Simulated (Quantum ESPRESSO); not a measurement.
DyClO: band structure with PBEsol

**What was measured.**

“DyOCl: a rare-earth based two-dimensional van der Waals material with strong magnetic anisotropy”, 2021, arxiv:2112.12556 reports, for a powder of DyClO: band gap 5.72 eV (optical).

Crystal: DyClO.

```
Dy Cl O
1.0
     3.91019    0.00000    0.00000
     0.00000    3.91019    0.00000
     0.00000    0.00000    6.72364
Dy Cl O
2 2 2
Direct
  0.50000 0.00000 0.83313
  0.00000 0.50000 0.16687
  0.50000 0.00000 0.37223
  0.00000 0.50000 0.62777
  0.50000 0.50000 0.00000
  0.00000 0.00000 0.00000
```

The cell is a database's computed one.

| Item | Value |
| --- | --- |
| Program | Quantum ESPRESSO 7.5 |
| Task | band structure |
| Functional | PBEsol |
| Potentials or basis | SSSP 1.3 efficiency PBE |
| Cutoff | 748 eV |
| Density cutoff | 5987 eV |
| k mesh | 7 × 7 × 4 |
| Occupations | fermi-dirac, width 0.05 eV |
| Spin | collinear spin, ferromagnetic start |
| Starting moments | [5.0, 5.0, 0.0, 0.0, 0.0, 0.0] μB |
| Mixing beta | 0.3 |
| Most SCF iterations | 120 |
| SCF threshold | 1.2e-09 Ry |

```json
{
  "Pressure": "-3.5 GPa",
  "Largest force": "0.145 eV/Å",
  "Band gap along the path": "0.02 eV, indirect (least direct gap 0.05 eV)",
  "Net moment": "10.00 μB per cell",
  "Absolute moment": "10.00 μB per cell",
  "Site moments": "Dy +4.82; Cl +0.02; O +0.07 μB",
  "Valence electrons inside the program's atomic spheres": "Dy 15.86; Cl 6.66; O 6.07"
}
```

Forces on the atoms (eV/Å):
```
Dy   0.000  0.000 -0.044
Dy   0.000  0.000  0.044
Cl   0.000  0.000 -0.145
Cl   0.000  0.000  0.145
O    0.000  0.000  0.000
O    0.000  0.000  0.000
```

Stress tensor (GPa, compression positive):
```
-3.57  0.00  0.00
 0.00 -3.57  0.00
 0.00  0.00 -3.26
```

Levels at the corners of the path, in eV from the Fermi level:
Spin up:
| point | band 35 | band 36 | band 37 | band 38 | band 39 | band 40 | band 41 | band 42 |
| --- | --- | --- | --- | --- | --- | --- | --- | --- |
| Γ | -2.60 | -2.28 | -1.77 | -1.77 | 3.41 | 3.42 | 3.51 | 3.64 |
| X | -2.81 | -2.81 | -2.21 | -2.21 | 3.74 | 3.74 | 4.10 | 4.10 |
| M | -2.21 | -2.21 | -1.94 | -1.94 | 3.86 | 3.86 | 5.14 | 5.14 |
| Γ | -2.60 | -2.28 | -1.77 | -1.77 | 3.41 | 3.42 | 3.51 | 3.64 |
| Z | -2.35 | -2.35 | -1.93 | -1.93 | 3.59 | 4.20 | 4.46 | 4.70 |
| R | -2.60 | -2.60 | -1.96 | -1.96 | 3.68 | 3.68 | 4.60 | 4.60 |
| A | -2.21 | -2.21 | -2.13 | -2.13 | 4.61 | 4.61 | 4.80 | 4.80 |
| Z | -2.35 | -2.35 | -1.93 | -1.93 | 3.59 | 4.20 | 4.46 | 4.70 |
| X | -2.81 | -2.81 | -2.21 | -2.21 | 3.74 | 3.74 | 4.10 | 4.10 |
| R | -2.60 | -2.60 | -1.96 | -1.96 | 3.68 | 3.68 | 4.60 | 4.60 |
| M | -2.21 | -2.21 | -1.94 | -1.94 | 3.86 | 3.86 | 5.14 | 5.14 |
| A | -2.21 | -2.21 | -2.13 | -2.13 | 4.61 | 4.61 | 4.80 | 4.80 |
Spin down:
```csv
point,band 25,band 26,band 27,band 28,band 29,band 30,band 31,band 32
Γ,-0.10,-0.10,-0.06,-0.06,0.02,0.02,0.10,0.23
X,-0.12,-0.12,-0.06,-0.06,0.06,0.06,0.10,0.10
M,-0.18,-0.18,-0.02,-0.02,0.05,0.05,0.22,0.22
Γ,-0.10,-0.10,-0.06,-0.06,0.02,0.02,0.10,0.23
Z,-0.09,-0.09,-0.08,-0.08,0.05,0.05,0.10,0.22
R,-0.12,-0.12,-0.04,-0.04,0.06,0.06,0.10,0.10
A,-0.18,-0.18,-0.02,-0.02,0.05,0.05,0.21,0.21
Z,-0.09,-0.09,-0.08,-0.08,0.05,0.05,0.10,0.22
X,-0.12,-0.12,-0.06,-0.06,0.06,0.06,0.10,0.10
R,-0.12,-0.12,-0.04,-0.04,0.06,0.06,0.10,0.10
M,-0.18,-0.18,-0.02,-0.02,0.05,0.05,0.22,0.22
A,-0.18,-0.18,-0.02,-0.02,0.05,0.05,0.21,0.21
```

Run time: 16 min on 2 MPI ranks on Arm Neoverse V1, with other jobs on the host, peak memory 1.5 GiB a rank.

A measured gap of DyClO is 5.72 eV (optical; powder; “DyOCl: a rare-earth based two-dimensional van der Waals material with strong magnetic anisotropy”, 2021, arxiv:2112.12556); the calculated 0.02 eV misses it by -5.70 eV. So large a miss can be the level of theory's own, or it may mean another phase, state or a wrong row. Spin-orbit coupling on Dy is left out. The value is that of PBEsol, without temperature or zero-point motion. Semilocal functionals fall short of measured gaps as a rule. The run's magnetic order (collinear spin, ferromagnetic start) needn't be the measured crystal's. The cell is a database's relaxed one, not the measured one, which moves gaps too.

Caveat: the potentials were made for another functional, which shifts forces and pressure; the magnetic or orbital state may not be the lowest; some levels on the path didn't converge; spin-orbit coupling is left out, which moves the levels of the heavy elements; without U or exact exchange the f levels are misplaced, which can close gaps and shift moments and volumes. The state reached can hang on the start; a lower one may exist.
